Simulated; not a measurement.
The system is V.

```
CELL_PARAMETERS angstrom
-1.51435 1.51435 1.51435
1.51435 -1.51435 1.51435
1.51435 1.51435 -1.51435
ATOMIC_POSITIONS crystal
V 0.00000 0.00000 0.00000
```

Base run:

| Property | Result |
| --- | --- |
| Program | unnamed code |
| Functional | LDA |
| Potentials or basis | all-electron LAPW, scalar-relativistic |
| Cutoff | 257 eV (chosen from the basis error) |
| Basis error allowed | 0.001 eV/atom |
| k mesh | 12 × 12 × 12 |
| Occupations | fermi-dirac, width 0.05 eV |
| Spin | collinear spin, ferromagnetic start |
| Starting moments | [2.0] μB |

Its results: pressure -17.8 GPa; net moment 0.00 μB per cell.

**Question.** The run is repeated on the same cell with these changes: functional from LDA to r2SCAN. What comes out?

**Answer.** Pressure -6.7 GPa; net moment 0.55 μB per cell; site moments V +0.50 μB.

Caveats: the starting moments weren't kept (some runs).

Wall-clock times: LDA band structure, 5.5 s; r2SCAN band structure, 13 s. They ran on 2 threads of Arm Neoverse V2. The times give a sense of scale, and aren't a controlled comparison. The hosts were shared, so the times are rough. The program was a development build.
